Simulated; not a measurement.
The system is CuO (Tenorite).

```
Cu O
1.0
     2.34465   -1.71340    0.00000
     2.34465    1.71340    0.00000
    -0.86055    0.00000    5.05944
Cu O
2 2
Direct
  0.49680 0.00320 0.50000
  0.00320 0.49680 0.00000
  0.40560 0.57140 0.75370
  0.57140 0.40560 0.25370
```

Base run:

* Program: an electronic-structure code
* Functional: PBEsol
* Potentials or basis: all-electron LAPW, inner shells corrected to Dirac's equation
* Cutoff: 426 eV
* Density cutoff: 1705 eV
* Basis error allowed: 0.002 eV/atom
* k mesh: 10 × 10 × 5
* Occupations: fermi-dirac, width 0.05 eV
* Spin: no spin polarisation

Its results: pressure -2.7 GPa; largest force 0.757 eV/Å.

Q: After a change of settings the same cell gave: pressure -0.5 GPa; largest force 0.758 eV/Å. Which change was it?
A. potentials or basis from all-electron LAPW, inner shells corrected to Dirac's equation to all-electron PAW datasets made for the crystal
B. potentials or basis from all-electron LAPW, inner shells corrected to Dirac's equation to all-electron LAPW, non-relativistic
C. potentials or basis from all-electron LAPW, inner shells corrected to Dirac's equation to all-electron LAPW, scalar-relativistic
D. potentials or basis from all-electron LAPW, inner shells corrected to Dirac's equation to all-electron LAPW, scalar-relativistic; basis error allowed from 0.002 eV/atom to 0.001 eV/atom

A: B.

Caveats: the run has no spin polarisation.

Not every run made on this cell is shown here.

Run times: 11 timed runs behind this (inputs of 4 atoms) needed 74 s to 2.4 min of wall time each (median 82 s), on 2 threads of various AMD EPYC, Arm Neoverse and Intel Xeon processors. Among them: PBEsol single point, 1.7 min; PBEsol band structure (4 runs), 98 s to 2.4 min each. The times give a sense of scale, and aren't a controlled comparison. The hosts were shared, so the times are rough. The program was a development build.
